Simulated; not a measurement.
## Field gradients of SnPS3 from run to run

Cell of run 1: a computed structure from the Materials Project (it need not be an observed phase).

Space group P2_1/c (No. 14); a = 6.6306, b = 7.7314, c = 11.4074 Å, β = 124.06°.

```csv
site,Wyckoff,site symmetry,x,y,z
Sn,4e,1,0.2615,0.6418,0.2234
P,4e,1,0.6277,0.6041,0.0712
S9,4e,1,0.8627,0.4970,0.2644
S13,4e,1,0.7943,0.6843,0.9740
S17,4e,1,0.4115,0.7965,0.0636
```

One atom of each set is listed.

All runs are DFT with the program (plane waves and PAW, scalar-relativistic unless spin–orbit coupling is named, Γ-centred meshes, Fermi–Dirac smearing where given) in this cell.

Run 1: PBE, atoms as given; 420 eV, 6×4×4 k-points, smearing 0.05 eV.
Run 2: r2SCAN, atoms as given; 500 eV, 6×4×4 k-points, smearing 0.05 eV.
Run 3: LDA, atoms as given; 420 eV, 6×4×4 k-points, smearing 0.05 eV.

```
run   Sn V_zz (η)   S9 V_zz (η)  S13 V_zz (η)  S17 V_zz (η)
  1  -7.15 (0.63)  17.19 (0.56)  15.93 (0.55)  16.48 (0.45)
  2  -7.49 (0.62)  17.40 (0.53)  16.28 (0.53)  16.77 (0.44)
  3             ?             ?             ?             ?
```

V_zz in 10²¹ V/m²; 4 of the 5 sets of like atoms are followed.

Task: Estimate the row of run 3.

Result: Sn: -7.03 (0.63); S9: 16.80 (0.57); S13: 15.57 (0.55); S17: 16.10 (0.45). It lies nearest to run 1, from whose tensors on these sites it differs by 0.39 at most (largest principal value of the difference, on S9).

Without spin–orbit coupling (the program notes it for Sn) the gradients can shift by some per cent, and by up to a factor of two, as the program warns. With these PAW files V_zz is typically within 2 to 3 % of all-electron values, but misses above 10 % occur on Sn.

Timing: 3 timed runs behind this (inputs of 20 atoms) took 2.5 to 5 min of wall time each, on one thread of Arm Neoverse V2. Launch command: `dft run input.yaml --threads 1 --pin off --max-ram 3072MiB --backend cpu --events-out ev --progress --plain --runs-dir out`. The hosts were shared with other jobs. The program was a development build.
